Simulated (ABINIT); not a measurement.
LuSb:

```
Lu Sb
1.0
     0.00000    3.03933    3.03933
     3.03933    0.00000    3.03933
     3.03933    3.03933    0.00000
Lu Sb
1 1
Direct
  0.00000 0.00000 0.00000
  0.50000 0.50000 0.50000
```

The cell is a database's computed one.

Base run:

- Program: ABINIT 10.8.3 (patched build)
- Functional: PBE
- Potentials or basis: JTH PAW PBE v2.0
- Cutoff: 626 eV
- k mesh: 8 × 8 × 8
- Occupations: fermi-dirac, width 0.05 eV
- Spin: no spin polarisation

Its results: band gap on the k mesh none (metal or under the smearing width); pressure 0.2 GPa.

Q: The run is repeated on the same cell with these changes: functional from PBE to HCTH407. What comes out?

A: Band gap on the k mesh none (metal or under the smearing width); pressure 2.1 GPa.

Caveats: spin-orbit coupling is left out, which moves the levels of the heavy elements; the PAW data sets were made with another functional, which shifts forces and pressure a little (some runs).

Wall-clock times with 2 atoms in the input: PBE band structure, 5 min; HCTH407 band structure, 6.4 min. They ran on one thread of Arm Neoverse V1. Launch command: `abinit run.abi > log 2>&1`. Each time covers all that its run computed. The hosts were shared with other jobs, which can slow a run.
